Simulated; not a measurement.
Runs of the program on Zn2SeS. It takes space group R3m (No. 160, trigonal). The conventional cell has a = 3.907 Å, b = 3.907 Å, c = 19.151 Å, α = 90.00°, β = 90.00°, γ = 120.00°. Se (site symmetry 3m) has 4 Zn at 2.42 to 2.45 Å as nearest neighbours. Zn (site symmetry 3m) is surrounded by 3 S at 2.37 Å and 1 Se at 2.45 Å. Around Zn (site symmetry 3m) lie 1 S at 2.33 Å and 3 Se at 2.42 Å. Around S (site symmetry 3m) lie 4 Zn at 2.33 to 2.37 Å. The cell comes from a database or a generator and needn't be the stable form of this composition.

```tsv
task	level	cutoff (eV)	basis error allowed	gap on the mesh (eV)	pressure (GPa)	largest force (eV/Å)
band structure	r2SCAN	296	0.002 eV/atom	2.05	0.1	0.02
band structure	PBEsol	296	0.002 eV/atom	1.37	(b)	0.02
band structure	LDA	297	0.002 eV/atom	1.25	(a)	0.01
single point	PBEsol	322	0.001 eV/atom	1.37	-1.2	0.02
```

Alike in all rows: potentials or basis all-electron LAPW, scalar-relativistic; no spin polarisation; cell as given; k mesh 8 × 8 × 8; smearing fermi-dirac 0.05 eV.

Q: Estimate the missing entries.

A: (a) -3.6; (b) -1.1.

A k mesh can miss the band edges, and the runs leave out spin-orbit coupling on Se.

Not every run made on this cell is shown here.

Wall times with 4 atoms in the input: LDA band structure, 86 s; PBEsol band structure, 88 s; r2SCAN band structure, 95 s; PBEsol single point, 1.8 min. They ran on 2 threads of AMD EPYC 7R43 (Zen 3) or Arm Neoverse V1. The times give a sense of scale, and aren't a controlled comparison. The hosts were shared, and the program was a development build.
